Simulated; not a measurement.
A (010) slab of ZrGa2 (Cmmm (No. 65)), 6 planes, outer planes Ga (top) and Ga (bottom), with 8 atoms (Zr2Ga6) in a surface cell of A = 16.204 Å², as cut from the bulk:

```xyz
8
Lattice="3.9590 0.0000 0.0000 0.0000 4.0930 0.0000 0.0000 0.0000 21.4048" Properties=species:S:1:pos:R:3 pbc="T T T"
Ga    1.9795    0.0000    7.5000
Ga    0.0000    2.0465    7.5000
Zr    0.0000    0.0000    9.4210
Ga    1.9795    2.0465    9.7784
Ga    0.0000    2.0465   11.6264
Zr    1.9795    0.0000   11.9838
Ga    0.0000    0.0000   13.9048
Ga    1.9795    2.0465   13.9048
```

Method: DFT PBEsol, scalar-relativistic, plane waves, PAW. Cutoff 420 eV; k points 9×9×1 on the computed 8-atom cell (Γ-centred); Gaussian smearing, width 0.10 eV; no spin polarisation. The cell repeats along c with a dipole correction in the vacuum.

The relaxed slab holds 2 formula units of ZrGa2 and 2 further Ga. Against those formula units in the bulk and the further Ga in its standard state it lies 2.548 eV higher. The formation energy of ZrGa2 from the standard states is -1.887 eV a formula unit (uncorrected, no zero-point or thermal terms).

(1) Over what range can the chemical potential of Ga vary, and what is the surface energy at both ends?

(2) How does its energy depend on growth conditions?

Answers

(1) In contact with the bulk, 2μ(Ga) + μ(Zr) is fixed. With Δμ counted from the standard states, Δμ(Ga) ≤ 0 keeps elemental Ga from forming, and Δμ(Zr) ≤ 0 requires Δμ(Ga) ≥ ΔH/2 = -0.944 eV. Other compounds of Ga and Zr can narrow this range. Then γ, the mean of both faces, = [2.548 eV − 2.00·Δμ(Ga)]/(2A). At the Ga-rich end (Δμ = 0): 2.548/(2 × 16.204) × 16.02 = 1.26 J/m². At the Ga-poor end: (2.548 + 1.888)/(2 × 16.204) × 16.02 = 2.19 J/m².

(2) It carries an excess of Ga, so its energy falls by 0.99 J/m² for each eV that μ(Ga) rises: Ga-rich conditions lower it; whether it appears depends on the other terminations.

Cost: 6 of the runs behind this (inputs of 2 to 8 atoms) needed 1.2 s to 5.8 min of wall time each (median 32 s), on 1 to 4 threads (processor not recorded). Among them: PBEsol single point (2 runs, 6 to 8 atoms), 30 to 34 s each on one thread; PBEsol relaxation (8 atoms), 2.8 min on one thread; PBEsol cell relaxation (6 atoms), 5.8 min on one thread. The times give a sense of scale, and aren't a controlled comparison. The program was a development build.
